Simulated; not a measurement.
**What moves the pressure of LaN?**

```
CELL_PARAMETERS angstrom
0.00000 2.64500 2.64500
2.64500 0.00000 2.64500
2.64500 2.64500 0.00000
ATOMIC_POSITIONS crystal
La 0.00000 0.00000 0.00000
N 0.50000 0.50000 0.50000
```

Atoms are numbered in the order listed.

The conventional cell has a = 5.290 Å, b = 5.290 Å, c = 5.290 Å, α = 90.00°, β = 90.00°, γ = 90.00°. Around La (atom 1) lie 6 N at 2.65 Å. Around N (atom 2) lie 6 La at 2.65 Å.

The cell is COD entry 1537959, as deposited and not checked against the literature; nothing was relaxed.

The calculation used DFT, PBE, all-electron LAPW, scalar-relativistic.

Numerical set-up: a Γ-centred 8×8×8 k mesh, Fermi–Dirac smearing of 0.01 eV, basis error target 1 meV/atom, no spin polarisation.

Spin–orbit coupling is off unless a change turns it on.

In this reference run the pressure is 1.4 GPa (positive in compression). Each change below is made alone, on the same k mesh, with fractional coordinates held unless an atom is moved; x, y and z are the Cartesian axes.

**Question.** Order the changes by the shift of the pressure, most negative first.
A. z strained by +4 % at fixed volume
B. z strained by +1.5 % at fixed volume
C. atom 2 (N) moved by (0.1155, 0.1155, 0.1155) Å
D. volume scaled by 1.02
E. volume scaled by 0.98

**Answer.** D (-2.3 GPa), B (+0.2 GPa), C (+0.5 GPa), A (+0.8 GPa), E (+2.7 GPa).

Run times: 6 timed runs behind this (inputs of 2 atoms) took 5.3 to 13 s of wall time each (median 8 s), on one thread (processor not recorded). The program was a development build.
